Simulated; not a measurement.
The system is Ge2Mo.

```
Mo Ge
1.0
    -1.66010    1.66010    4.09319
     1.66010   -1.66010    4.09319
     1.66010    1.66010   -4.09319
Mo Ge
1 2
Direct
  0.00000 0.00000 0.00000
  0.33833 0.33833 0.00000
  0.66167 0.66167 0.00000
```

The cell comes from a database or a generator and needn't be the stable form of this composition.

Base run:

| Item | Value |
| --- | --- |
| Program | unnamed code |
| Functional | PBE0 |
| Potentials or basis | built-in PAW |
| Cutoff | 420 eV (not typed: the program's choice for these potentials) |
| k mesh | 8 × 8 × 8 |
| Occupations | fermi-dirac, width 0.05 eV |
| Spin | no spin polarisation |

Its results: band gap on the k mesh none (metal or under the smearing width); pressure -3.0 GPa; largest force 0.074 eV/Å.

Q: The run is repeated on the same cell with these changes: functional from PBE0 to HSE06. What comes out?

A: Band gap on the k mesh none (metal or under the smearing width); pressure -2.6 GPa; largest force 0.070 eV/Å.

Caveats: the PAW data sets come from PBE, with cores solved anew for the run's functional, which leaves a small shift of forces and pressure; the thresholds are loose for stress.

Wall times with 3 atoms in the input: PBE0 single point, 76 s; HSE06 band structure, 3.7 min. They ran on one NVIDIA H100 GPU, with 2 threads of AMD EPYC 7R13 (Zen 3). The times give a sense of scale, and aren't a controlled comparison. The hosts were shared with other jobs. The program was a development build.
